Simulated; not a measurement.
**FeCo: changes ranked by their effect on the pressure**

```yaml
crystal:
  lattice:
    - [2.85700, 0.00000, 0.00000]
    - [0.00000, 2.85700, 0.00000]
    - [0.00000, 0.00000, 2.85700]
  atoms:
    - { symbol: Fe, position: [0.50000, 0.50000, 0.50000] }
    - { symbol: Co, position: [0.00000, 0.00000, 0.00000] }
```

Atoms are numbered in the order listed.

The cell is COD entry 9004229, as deposited and not checked against the literature; nothing was relaxed.

Other magnetic orders may lie lower; this is the state that the run reached.

Method: DFT, PBE, all-electron LAPW, scalar-relativistic.

Numerical set-up: a Γ-centred 13×13×13 k mesh, Fermi–Dirac smearing of 0.05 eV, basis error target 0.25 meV/atom, spin-polarised from start moments Fe1 3, Co2 2 μB.

In this reference run the pressure is -2.4 GPa (positive in compression). Each change below is made alone, on the same k mesh, with fractional coordinates held unless an atom is moved; x, y and z are the Cartesian axes.

(1) Order the changes by the shift of the pressure, most negative first.
A. volume scaled by 0.975
B. no relativity
C. functional r2scan
D. functional lda
E. functional pbesol
F. volume scaled by 1.025

Results:

(1) D (-16.9 GPa), E (-9.0 GPa), F (-4.2 GPa), C (-1.1 GPa), B (+3.0 GPa), A (+4.9 GPa).

Cost: 7 timed runs behind this (inputs of 2 atoms) took 42 to 80 s of wall time each (median 56 s), on one thread (processor not recorded). The program was a development build.
